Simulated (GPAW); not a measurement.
Ga: relaxation of cell and atoms with PBEsol

Crystal: Ga.

```xyz
2
Lattice="2.7784 0.0000 0.0000 0.0000 3.2816 0.0000 -1.3434 0.0000 3.9903" Properties=species:S:1:pos:R:3 pbc="T T T"
Ga   -0.6607    2.4612    3.0732
Ga    2.0957    0.8204    0.9171
```

This isn't the form of Ga at room conditions, which is orthorhombic.

```yaml
Program: GPAW 26.7.0
Task: relaxation of cell and atoms
Functional: PBEsol
Potentials_or_basis: PAW data sets generated in the run's folder for this functional
Cutoff: 600 eV
Basis: pw
k_mesh: 9 × 7 × 6
Occupations: fermi-dirac, width 0.05 eV
Spin: no spin polarisation
Target_pressure: 2 GPa
Maxiter: 150
Optimizer: BFGS
Fmax: 0.02 eV/Å
Max_steps: 60
Target_pressure: 2 GPa
Convergence: density=1e-05 forces=0.0001
```

* Relaxed volume: 17.68 Å³/atom
* Relaxed cell: a = 2.776 Å, b = 3.251 Å, c = 4.134 Å, α = 90.00°, β = 108.60°, γ = 90.00°
* Space group after relaxing (to 0.05 Å): P2_1/m (No. 11)
* Energy change on relaxing (the enthalpy is what falls): +1.4 meV/atom
* Ionic steps: 6
* Pressure after relaxing: 2.0 GPa
* Largest force after relaxing: 0.012 eV/Å
* Band gap on the k mesh: none (metal or under the smearing width)

Forces on the atoms (eV/Å):
```
Ga  -0.003  0.000 -0.012
Ga   0.003  0.000  0.012
```

Stress tensor (GPa, compression positive):
```
1.98 0.00 0.05
0.00 2.13 0.00
0.05 0.00 1.96
```

Step by step:
| step | energy change (eV) | largest force (eV/Å) | pressure (GPa) | volume (Å³) |
| --- | --- | --- | --- | --- |
| 1 | 0.0000 | 0.0706 | 0.18 | 36.38 |
| 2 | -0.0005 | 0.0562 | 0.44 | 36.22 |
| 3 | 0.0050 | 0.0426 | 2.29 | 35.22 |
| 4 | 0.0033 | 0.0250 | 2.01 | 35.35 |
| 5 | 0.0032 | 0.0207 | 2.01 | 35.35 |
| 6 | 0.0028 | 0.0123 | 2.02 | 35.35 |

Final structure:
```xyz
2
Lattice="2.7756 0.0000 0.0082 0.0000 3.2513 0.0000 -1.3303 0.0000 3.9137" Properties=species:S:1:pos:R:3 pbc="T T T"
Ga   -0.6524    2.4385    3.0133
Ga    2.0978    0.8128    0.9086
```

Levels at points of the mesh, in eV from the Fermi level:
```
           k point  band 1  band 2  band 3  band 4  band 5  band 6
(0.00, 0.00, 0.00)  -11.71   -2.13   -1.24    1.75    5.57    9.05
(0.00, 0.00, 0.50)   -9.62   -8.74    4.10    5.12    6.35    6.62
```

Wall time 110 s on 1 thread of Arm Neoverse V2 (shared host), peak memory 0.34 GiB.

Caveat: the real-space grid changes only in steps as the cell moves.
